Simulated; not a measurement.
Crystal: SiO2.

```
Si O
1.0
     4.23317    0.00000    0.00000
     0.00000    4.23317    0.00000
     0.00000    0.00000    2.69349
Si O
2 4
Direct
  0.00000 0.00000 0.00000
  0.50000 0.50000 0.50000
  0.80684 0.19316 0.50000
  0.30684 0.30684 0.00000
  0.19316 0.80684 0.50000
  0.69316 0.69316 0.00000
```

The cell comes from a database or a generator and needn't be the stable form of this composition.

Base run:

```yaml
Program: an electronic-structure code
Functional: RPBE
Potentials_or_basis: built-in PAW
Cutoff: "420 eV (not typed: the program's choice for these potentials)"
k_mesh: 6 × 6 × 10
Occupations: fermi-dirac, width 0.05 eV
Spin: no spin polarisation
```

Its results: band gap on the k mesh 5.11 eV, direct; pressure 5.4 GPa; largest force 0.036 eV/Å.

Problem. After a change of settings the same cell gave: band gap on the k mesh 5.97 eV, direct; pressure -9.6 GPa; largest force 0.099 eV/Å. Which change was it?
A. functional from RPBE to revPBE
B. functional from RPBE to LDA
C. functional from RPBE to r2SCAN; cutoff from 420 eV (not typed: the program's choice for these potentials) to 500 eV (not typed: the program's choice for these potentials)
D. functional from RPBE to PBEsol

Solution. C.

r2SCAN gives the wider gap, since meta-GGAs in the generalised Kohn-Sham scheme recover part of the derivative discontinuity.

Caveats: the PAW data sets come from PBE, with cores solved anew for the run's functional, which leaves a small shift of forces and pressure; the density of states is complete only up to the lowest level of the last band computed.

Runs at the PBE level aren't shown here.

Run times: 6 timed runs behind this (inputs of 6 atoms) took 6.8 to 13 s of wall time each (median 8.5 s), on 2 threads of Intel Xeon Platinum 8488C (Sapphire Rapids). Launch command: `dft run input.yaml --threads 2 --pin off --max-ram 5632MiB --backend cpu --events-out ev --progress --plain --runs-dir out`. The hosts were shared, so the times are rough. The program was a development build.
